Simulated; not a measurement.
# Zn (P6_3/mmc): notebook

One crystal, Zn, is run at these levels: r2SCAN; tasks: single point, equation of state.

Program: an electronic-structure code. These are calculated values, not measurements. Logs are shortened: lines on timing, memory, paths and dates and some standing lists are left out, and cuts for length are marked.

### 1 The structure

It takes space group P6_3/mmc (No. 194, hexagonal). The conventional cell has a = 2.670 Å, b = 2.670 Å, c = 4.966 Å, α = 90.00°, β = 90.00°, γ = 120.00°. Zn (site symmetry -6m2) is surrounded by 12 Zn at 2.67 to 2.92 Å.

### 2 Single point, r2SCAN, 14.41 Å³/atom (volume scaled by 0.94)

The input, input.yaml:

```yaml
crystal:
  lattice:
    - [2.6154949103, 0.0, 0.0]
    - [-1.3077474551, 2.2650850358, 0.0]
    - [0.0, 0.0, 4.8646246159]
  atoms:
    - { symbol: Zn, position: [0.6666666667, 0.3333333333, 0.75] }
    - { symbol: Zn, position: [0.3333333333, 0.6666666667, 0.25] }
hamiltonian:
  xc: r2scan
  pseudopotentials: { kind: paw }
kpoints:
  mp_grid: { grid: [11, 11, 6] }
scf:
  occupations: { method: fermi_dirac, width: 0.05 }
output:
  forces: true
  stress: true
  eigenvalues: true
  write_density: true
  write_potential: true
  elf: true
  volumetric_format: npy
```

Potentials or basis: built-in PAW.

Launch:

```bash
$ dft run input.yaml --threads 2 --pin off --max-ram 5632MiB --backend cpu --events-out ev --progress --plain --runs-dir out
```

Standard output:

```text
Warning: RAYON_NUM_THREADS=2 ignored (pool sized by the plan → 2); use --threads N
Engine: dft, x86_64-unknown-linux-gnu
Pseudopotentials: kind: paw
Pseudopotential: Zn, paw, valence charge 12, recommended cutoff 500 eV (meta_gga), Zn.paw
Functional definition: r2SCAN
  parameter k0 = 0.174
  parameter k1 = 0.065
  parameter a1 = 4.9479
  exchange = r2scan_x(k0 = k0, k1 = k1, a1 = a1)
  correlation = r2scan_c
Crystal: 2 atoms, lattice volume = 28.820 Å³
Basis set: ecut = 500 eV, 737 PW (Γ), exchange–correlation on 80×80×144 points (64 copies of the dense FFT grid, shifted against one another)
Bands: 16, of which v1, the nominal top of the filled ones, is band 12 counted from 1 (11 counted from 0)
Symmetry: 24 space group operations
Space group: P63/mmc (ITA 194), of the structure as read, at distance tolerance 3.1e-5 Å
k-points: 64 of 726
Non-local potential: Zn, projectors of the file, l = 0: 2, l = 1: 2, l = 2: 3, l = 3: 1
PAW form: soft (Blöchl's): semilocal exchange-correlation on the pseudo side does not see the compensation charge
PAW frozen core: Zn, regenerated for the run's functional (the file was generated under x = pbe(κ = 0.804, μ = 0.2195149727645171), c = pbe(β = 0.06672455060314922))
PAW one-centre angular grid: Zn, 590 points (default); XC on 261 of its mesh's 2673 points in the sphere
Initial density: superposition of atomic densities (neutral atoms: chi_scale 0, normalization atom), corrected by the library's trained network
Initial wavefunctions: pseudopotential atomic-orbital guess
Functional: x = r2scan, c = r2scan; τ floored in thin density (d = 2e-4 eV/Å³)
SCF iter   1: F=—  HF=-6651.341792 eV  |F-HF|=—  |Δ(HF+E_count)|=         —  Δρ=2.29e-2  dr2=7.40e-2  dr2_τ=2.44e-3  ethr=1.77e-3  ⟨swp⟩=5.3  Hψ=5314  notcnv=0
preconditioner: auto → none  [metal: Δε(μ)=0.087 eV  Ē_g=14.341 eV  σ=0.050 eV  W_gap=0.39  n_scr=4 (ndim 8)  ℏωp=33.9 eV  f_vac=0.000  D(μ)=0.49/eV (n_scr^D=2)  sad-step TF]
SCF iter   2: F=—  HF=-6651.329666 eV  |F-HF|=—  |Δ(HF+E_count)|=   1.21e-2  Δρ=1.35e-3  dr2=3.23e-4  dr2_τ=3.39e-4  ethr=3.08e-4  ⟨swp⟩=2.6  Hψ=2624  notcnv=0  defer=1
SCF iter   3: F=—  HF=-6651.326591 eV  |F-HF|=—  |Δ(HF+E_count)|=   3.07e-3  Δρ=2.74e-3  dr2=1.15e-3  dr2_τ=2.91e-6  ethr=1.34e-6  ⟨swp⟩=3.2  Hψ=2558  notcnv=0  defer=1
SCF iter   4: F=—  HF=-6651.326164 eV  |F-HF|=—  |Δ(HF+E_count)|=   4.28e-4  Δρ=1.94e-4  dr2=3.93e-6  dr2_τ=1.73e-7  ethr=1.34e-6  ⟨swp⟩=2.0  Hψ=1796  notcnv=0  defer=1
SCF iter   5: F=—  HF=-6651.326176 eV  |F-HF|=—  |Δ(HF+E_count)|=   1.25e-5  Δρ=5.16e-5  dr2=4.55e-7  dr2_τ=3.74e-9  ethr=1.64e-8  ⟨swp⟩=2.0  Hψ=1811  notcnv=0  defer=1
SCF iter   6: F=-6651.326177 eV  HF=-6651.326177 eV  |F-HF|=4.12e-9  |Δ(HF+E_count)|=   1.12e-6  Δρ=1.90e-5  dr2=5.44e-8  dr2_τ=1.97e-10  ethr=4.17e-10  ⟨swp⟩=10.0  Hψ=8044  notcnv=0
SCF 1 converged in 6 iterations: F = -6651.326177 eV  dr2 = 5.44e-8
  Residual-converged pass: ⟨swp⟩=1.0  Hψ=1283  notcnv=0  max |occ|·‖R‖ = 7.0e-9 eV (tolerance 1.0e-8 eV)  dr2=5.44e-8  dr2_τ=1.97e-10  dr2_onsite=1.78e-8  max |Δocc| = 1.4e-10
SCF converged after 6 iterations
Free energy (F): -6651.326177 eV
Harris-Foulkes:  -6651.326177 eV  (|F-HF|=4.12e-9)
Internal energy: -6651.322208 eV  (E = F + TS)
E sigma→0 (E₀):  -6651.324193 eV
Entropy (-TS):   -0.003969 eV (-1.985 meV/atom)
Fermi energy:    11.591710 eV
--- Per-component energies (eV) ---
  E_band       = 103.814653
  E_kinetic    = 261.675245
  E_local      = -3013.094263  (includes V_loc(G=0)·N_el)
  E_nonlocal   = 1226.782183
  E_hartree    = 1269.334583
  E_xc         = -249.677249
  E_vxc        = -110.302365  (∫ρ·V_xc dr)
  E_paw        = -3691.575888  (= ΣΔE_a)
  E_vpaw       = -806.336485  (= ΣTr[D̂ρ^β])
  E_aug_tail   = -0.000075  (compensation charges beyond the density's cutoff)
  E_vtau       = 6.435332  (kinetic-family band-sum trace: ∫τ·v_τ [+ j·A + Jᵃ·Aᵃ] dr)
  E_ewald      = -2454.401507
  E_core_change = -0.365237  (= ΣΔE_core)
  E_smearing   = -0.003969  (= −TS)
  E_closure    = 0.000000  (closes the sum)
  Σ components = -6651.326177   (vs F -6651.326177, Δ=0.00e0)
--- Forces (eV/Å), atoms counted from 1 ---
  atom   1  Zn     0.00000000     0.00000000    -0.00000000
  atom   2  Zn    -0.00000000    -0.00000000     0.00000000
  max |Σ_I F_I| component: 1.85e-17 eV/Å
--- Stress (GPa, compression-positive) ---
        0.875338       0.000000       0.000000
        0.000000       0.875338       0.000000
        0.000000       0.000000      -1.319900
  P = ⅓ Tr σ = 0.1436 GPa (1.436 kbar)
--- Band table (eV; the first three rows and the last of 64) ---
  k-point 0: bands = ["0.4178", "2.5328", "3.3702", "3.6434", "3.6434", "3.7003", "3.7003", "4.0622", "4.0622", "4.2918", "4.2918", "7.6418", "8.6446", "26.4337", "30.0695", "30.8671"]
  k-point 1: bands = ["0.5994", "2.5034", "3.3733", "3.6413", "3.6413", "3.6919", "3.6919", "4.0837", "4.0837", "4.2811", "4.2811", "5.9979", "10.6960", "23.8084", "31.0544", "31.0544"]
  k-point 2: bands = ["1.1173", "2.3414", "3.4128", "3.6412", "3.6412", "3.6718", "3.6718", "4.1363", "4.1363", "4.2489", "4.2489", "4.4537", "13.5283", "20.1702", "31.5891", "31.5891"]
  k-point 63: bands = ["3.2698", "3.2698", "3.4218", "3.4218", "3.6601", "3.6601", "3.9218", "3.9218", "4.2861", "4.2861", "11.9621", "11.9621", "13.3334", "13.3334", "15.6916", "15.6916"]
```

Wall time 6.5 s (2 threads of AMD EPYC (Zen 3), shared host); peak memory 0.41 GiB.

What came out:

* Free energy: -6651.3262 eV
* Pressure: 0.1 GPa
* Band gap on the k mesh: none (metal or under the smearing width)

Caveat: the PAW data sets come from PBE, with cores solved anew for the run's functional, which leaves a small shift of forces and pressure.

### 3 Single point, r2SCAN, 14.72 Å³/atom (volume scaled by 0.96)

Changes to input.yaml since step 2:

```diff
@@ -2,5 +2,5 @@
   lattice:
-    - [2.6154949103, 0.0, 0.0]
-    - [-1.3077474551, 2.2650850358, 0.0]
-    - [0.0, 0.0, 4.8646246159]
+    - [2.6339144954, 0.0, 0.0]
+    - [-1.3169572477, 2.2810368644, 0.0]
+    - [0.0, 0.0, 4.8988836645]
   atoms:
```

Potentials or basis: built-in PAW.

Launch:

```bash
$ dft run input.yaml --threads 2 --pin off --max-ram 5632MiB --backend cpu --events-out ev --progress --plain --runs-dir out
```

It took 7.2 s on 2 threads of AMD EPYC (Zen 3), shared host; peak memory 0.41 GiB.

The run converged. Its results:

```yaml
Free_energy: -6651.3231 eV
Pressure: -1.7 GPa
Band_gap_on_the_k_mesh: none (metal or under the smearing width)
```

Caveat: the PAW data sets come from PBE, with cores solved anew for the run's functional, which leaves a small shift of forces and pressure.

### 4 Single point, r2SCAN, 15.02 Å³/atom (volume scaled by 0.98)

Changes to input.yaml since step 3:

```diff
@@ -2,5 +2,5 @@
   lattice:
-    - [2.6339144954, 0.0, 0.0]
-    - [-1.3169572477, 2.2810368644, 0.0]
-    - [0.0, 0.0, 4.8988836645]
+    - [2.652079997, 0.0, 0.0]
+    - [-1.3260399985, 2.2967686502, 0.0]
+    - [0.0, 0.0, 4.9326701367]
   atoms:
@@ -19,5 +19 @@
   eigenvalues: true
-  write_density: true
-  write_potential: true
-  elf: true
-  volumetric_format: npy
```

Launch:

```bash
$ dft run input.yaml --threads 2 --pin off --max-ram 5632MiB --backend cpu --events-out ev --progress --plain --runs-dir out
```

Run time: 6.5 s. Hardware: 2 threads of AMD EPYC (Zen 3), shared host; peak memory 0.41 GiB.

It converged, with:

| Item | Value |
| --- | --- |
| Free energy | -6651.3135 eV |
| Pressure | -3.3 GPa |
| Band gap on the k mesh | none (metal or under the smearing width) |

Caveat: the PAW data sets come from PBE, with cores solved anew for the run's functional, which leaves a small shift of forces and pressure.

### 5 Single point, r2SCAN, 15.33 Å³/atom

Changes to input.yaml since step 4:

```diff
@@ -2,5 +2,5 @@
   lattice:
-    - [2.652079997, 0.0, 0.0]
-    - [-1.3260399985, 2.2967686502, 0.0]
-    - [0.0, 0.0, 4.9326701367]
+    - [2.67, 0.0, 0.0]
+    - [-1.335, 2.3122878281, 0.0]
+    - [0.0, 0.0, 4.966]
   atoms:
```

Launch:

```bash
$ dft run input.yaml --threads 2 --pin off --max-ram 5632MiB --backend cpu --events-out ev --progress --plain --runs-dir out
```

Wall time 5.8 s (2 threads of AMD EPYC (Zen 3), shared host); peak memory 0.41 GiB.

It converged, with:

```
Free energy            : -6651.2982 eV
Pressure               : -4.7 GPa
Band gap on the k mesh : none (metal or under the smearing width)
```

Caveat: the PAW data sets come from PBE, with cores solved anew for the run's functional, which leaves a small shift of forces and pressure.

### 6 Single point, r2SCAN, 15.64 Å³/atom (volume scaled by 1.02)

Changes to input.yaml since step 5:

```diff
@@ -2,5 +2,5 @@
   lattice:
-    - [2.67, 0.0, 0.0]
-    - [-1.335, 2.3122878281, 0.0]
-    - [0.0, 0.0, 4.966]
+    - [2.6876826345, 0.0, 0.0]
+    - [-1.3438413173, 2.3276014388, 0.0]
+    - [0.0, 0.0, 4.9988883757]
   atoms:
```

Potentials or basis: built-in PAW.

Launch:

```bash
$ dft run input.yaml --threads 2 --pin off --max-ram 5632MiB --backend cpu --events-out ev --progress --plain --runs-dir out
```

Wall time 5 s (2 threads of AMD EPYC (Zen 3), shared host); peak memory 0.41 GiB.

It converged, with:

```
Free energy            : -6651.2777 eV
Pressure               : -6.0 GPa
Band gap on the k mesh : none (metal or under the smearing width)
```

Caveat: the PAW data sets come from PBE, with cores solved anew for the run's functional, which leaves a small shift of forces and pressure.

### 7 Single point, r2SCAN, 15.94 Å³/atom (volume scaled by 1.04)

Changes to input.yaml since step 6:

```diff
@@ -2,5 +2,5 @@
   lattice:
-    - [2.6876826345, 0.0, 0.0]
-    - [-1.3438413173, 2.3276014388, 0.0]
-    - [0.0, 0.0, 4.9988883757]
+    - [2.7051356082, 0.0, 0.0]
+    - [-1.3525678041, 2.3427161574, 0.0]
+    - [0.0, 0.0, 5.0313495994]
   atoms:
```

Launch:

```bash
$ dft run input.yaml --threads 2 --pin off --max-ram 5632MiB --backend cpu --events-out ev --progress --plain --runs-dir out
```

Run time: 6.6 s. Hardware: 2 threads of AMD EPYC (Zen 3), shared host; peak memory 0.41 GiB.

Results (log left out):

| Property | Result |
| --- | --- |
| Free energy | -6651.2528 eV |
| Pressure | -7.0 GPa |
| Band gap on the k mesh | none (metal or under the smearing width) |

Caveat: the PAW data sets come from PBE, with cores solved anew for the run's functional, which leaves a small shift of forces and pressure.

### 8 Single point, r2SCAN, 16.25 Å³/atom (volume scaled by 1.06)

Changes to input.yaml since step 7:

```diff
@@ -2,5 +2,5 @@
   lattice:
-    - [2.7051356082, 0.0, 0.0]
-    - [-1.3525678041, 2.3427161574, 0.0]
-    - [0.0, 0.0, 5.0313495994]
+    - [2.7223662359, 0.0, 0.0]
+    - [-1.3611831179, 2.3576383187, 0.0]
+    - [0.0, 0.0, 5.0633972761]
   atoms:
@@ -19 +19,5 @@
   eigenvalues: true
+  write_density: true
+  write_potential: true
+  elf: true
+  volumetric_format: npy
```

Launch:

```bash
$ dft run input.yaml --threads 2 --pin off --max-ram 5632MiB --backend cpu --events-out ev --progress --plain --runs-dir out
```

Wall time 6.8 s (2 threads of AMD EPYC (Zen 3), shared host); peak memory 0.41 GiB.

Results (log left out):

* Free energy: -6651.2240 eV
* Pressure: -8.0 GPa
* Band gap on the k mesh: none (metal or under the smearing width)

Caveat: the PAW data sets come from PBE, with cores solved anew for the run's functional, which leaves a small shift of forces and pressure.

### 9 Equation of state, r2SCAN

Potentials or basis: built-in PAW.

This step only gathers the single runs of the series.

Results:

- Equilibrium volume: 14.43 Å³/atom (rough: see the caveat)
- Bulk modulus at fixed shape and positions: 91 GPa (rough)

Energy against volume, from the lowest point:
```tsv
volume (Å³/atom)	energy (meV/atom)
14.410	0.00
14.716	1.52
15.023	6.32
15.330	14.01
15.636	24.24
15.943	36.70
16.249	51.09
```

Caveat: the minimum lies near or beyond the end of the volumes run; the cell was scaled at fixed shape and fractional positions, which overstates the stiffness of a crystal with free parameters, most of all of layers and chains; the PAW data sets were made with another functional, which shifts forces and pressure a little.
